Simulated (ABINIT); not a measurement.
LaP:

```
CELL_PARAMETERS angstrom
0.00000 3.01250 3.01250
3.01250 0.00000 3.01250
3.01250 3.01250 0.00000
ATOMIC_POSITIONS crystal
La 0.00000 0.00000 0.00000
P 0.50000 0.50000 0.50000
```

Base run:

```yaml
Program: ABINIT 10.8.3 (patched build)
Functional: RPBE
Potentials_or_basis: JTH PAW PBE v2.0
Cutoff: 680 eV
k_mesh: 8 × 8 × 8
Occupations: fermi-dirac, width 0.05 eV
Spin: no spin polarisation
```

Its results: band gap on the k mesh none (metal or under the smearing width); pressure 2.9 GPa.

Question: The run is repeated on the same cell with these changes: functional from RPBE to AM05. What comes out?

Answer: Band gap on the k mesh none (metal or under the smearing width); pressure -1.3 GPa.

AM05 binds more tightly than RPBE, so the same cell stands under less pressure.

Caveats: the PAW data sets were made with another functional, which shifts forces and pressure a little; spin-orbit coupling is left out, which moves the levels of the heavy elements.

Wall-clock times with 2 atoms in the input: RPBE band structure, 2.6 min; AM05 band structure, 3.5 min. They ran on one thread of Arm Neoverse V1. Launch command: `abinit run.abi > log 2>&1`. Each time covers all that its run computed. The hosts were shared with other jobs.
